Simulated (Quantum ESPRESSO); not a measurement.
The system is SiC (Moissanite 3C).

```
Si C
1.0
     0.00000    2.17900    2.17900
     2.17900    0.00000    2.17900
     2.17900    2.17900    0.00000
Si C
1 1
Direct
  0.00000 0.00000 0.00000
  0.75000 0.75000 0.75000
```

Program: Quantum ESPRESSO 7.5. Alike in all runs: no spin polarisation; cell as given; smearing fermi-dirac 0.05 eV.

**Question.** Order these runs on this cell by their pressure, lowest first.
A. level LDA; potentials or basis PseudoDojo 0.4.1 SR LDA standard; k mesh 6 × 6 × 6; cutoff (eV) 1116; form of the LDA correlation PW92; k mesh for the Wannier functions 6 × 6 × 6
B. level PBEsol; potentials or basis PseudoDojo 0.4.1 SR PBEsol standard; k mesh 10 × 10 × 10; cutoff (eV) 1116
C. level BLYP; potentials or basis GBRV 1.5 PBE; k mesh 8 × 8 × 8, shifted; cutoff (eV) 612
D. level PBE; potentials or basis SSSP 1.3 efficiency PBE; k mesh 10 × 10 × 10; cutoff (eV) 748

**Answer.** A (-4.9 GPa), B (-0.2 GPa), D (3.5 GPa), C (8.8 GPa).

Caveats: the Wannier minimisation didn't converge (some runs); the potentials were made for another functional, which shifts forces and pressure (some runs); the cell is more than 3 GPa from zero pressure, which shifts response properties (some runs).

Not every run made on this cell is shown here.

Run times: 4 timed runs behind this (inputs of 2 atoms) took 9.4 s to 3.2 min of wall time each, on one thread of various AMD EPYC, Arm Neoverse and Intel Xeon processors. Among them: PBE single point, 9.4 s; PBEsol band structure, 14 s. Each time covers all that its run computed. The hosts were shared, so the times are rough.
